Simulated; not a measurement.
Crystal: Mn3Si.

```
Mn Si
1.0
     0.00000    2.86100    2.86100
     2.86100    0.00000    2.86100
     2.86100    2.86100    0.00000
Mn Si
3 1
Direct
  0.75000 0.75000 0.75000
  0.25000 0.25000 0.25000
  0.50000 0.50000 0.50000
  0.00000 0.00000 0.00000
```

Base run:

* Program: an electronic-structure code
* Functional: LDA
* Potentials or basis: built-in PAW
* Cutoff: 420 eV (not typed: the program's choice for these potentials)
* k mesh: 8 × 8 × 8
* Occupations: fermi-dirac, width 0.05 eV
* Spin: collinear spin, ferromagnetic start
* Starting moments: [4.0, 4.0, 4.0, 0.0] μB

Its results: band gap on the k mesh none (metal or under the smearing width); pressure -23.3 GPa; net moment 1.04 μB per cell; site moments Mn -0.71, +2.38; Si +0.03 μB.

Q: The run is repeated on the same cell with these changes: functional from LDA to PBE. What comes out?

A: Band gap on the k mesh none (metal or under the smearing width); pressure -8.1 GPa; net moment 1.01 μB per cell; site moments Mn -0.84, +2.59; Si +0.04 μB.

PBE binds less tightly than LDA, so the same cell stands under more pressure.

Caveats: the starting moments weren't kept; so large a pressure means that the cell lies far from this level's equilibrium, or that cutoff or potentials fall short (some runs); the PAW data sets come from PBE, with cores solved anew for the run's functional, which leaves a small shift of forces and pressure (some runs).

Wall time of the runs with 4 atoms in the input: PBE band structure, 3.8 s on 2 threads of AMD EPYC 9R45 (Zen 5); LDA band structure, 6.8 s on 2 threads of Intel Xeon 6975P-C (Granite Rapids). Launch command: `dft run input.yaml --threads 2 --pin off --max-ram 5632MiB --backend cpu --events-out ev --progress --plain --runs-dir out`. Each time covers all that its run computed. The hosts were shared, and the program was a development build.
